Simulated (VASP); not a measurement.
Wanted: the native input for a VASP 6.6.1 run.

| Property | Result |
| --- | --- |
| Task | relaxation of cell and atoms |
| Functional | LDA |
| Potentials or basis | VASP PAW LDA potentials, release 64 (La, S) |
| Cutoff | 600 eV |
| k mesh | 12 × 12 × 12 |
| Occupations | methfessel-paxton, width 0.1 eV |
| Spin | no spin polarisation |
| Further INCAR settings | ALGO = Normal; EDIFF = 1e-06; IBRION = 2; EDIFFG = -0.01; NSW = 90; ISIF = 3 |

The structure of LaS lies in POSCAR:

```
LaS
1.0
    0.0000000000      2.9270000000      2.9270000000
    2.9270000000      0.0000000000      2.9270000000
    2.9270000000      2.9270000000      0.0000000000
La S
1 1
Direct
    0.0000000000      0.0000000000      0.0000000000
    0.5000000000      0.5000000000      0.5000000000
```

The input as run:

INCAR

```
SYSTEM = LaS
PREC     = Accurate       ! precision mode
ENCUT    = 600            ! plane-wave cutoff, eV
EDIFF    = 1E-6           ! SCF threshold, eV
ISMEAR   = 1              ! smearing method
SIGMA    = 0.1            ! smearing width, eV
LREAL    = .False.        ! projectors in reciprocal space
LASPH    = .True.         ! aspherical terms in the spheres
NELM     = 80             ! most SCF steps
ALGO     = Normal         ! electronic algorithm
ISIF     = 3              ! what is computed and relaxed
LWAVE    = .False.        ! write WAVECAR
LCHARG   = .False.        ! write CHGCAR
IBRION   = 2              ! ionic algorithm
NSW      = 90             ! ionic steps
EDIFFG   = -0.01          ! ionic threshold
```

KPOINTS

```
regular mesh
0
Gamma
  12 12 12
  0 0 0
```

Potentials or basis: VASP PAW LDA potentials, release 64 (La, S).

The run is started by

```console
$ cat potpaw_LDA.64/La/POTCAR potpaw_LDA.64/S/POTCAR > POTCAR
$ mpirun -np 1 vasp_std > vasp.out
```

Results of the run:

- Relaxed volume: 23.98 Å³/atom
- Relaxed cell: a = 4.078 Å, b = 4.078 Å, c = 4.078 Å, α = 60.00°, β = 60.00°, γ = 60.00°
- Space group after relaxing (to 0.05 Å): Fm-3m (No. 225)
- Energy gained by relaxing: 13.9 meV/atom
- Ionic steps: 3
- Pressure after relaxing: 0.0 GPa
- Band gap on the k mesh: none (metal or under the smearing width)

Wall time 58 s on 1 thread of Intel(R) Xeon(R) 6975P-C (Granite Rapids) (shared host), peak memory 0.23 GiB.
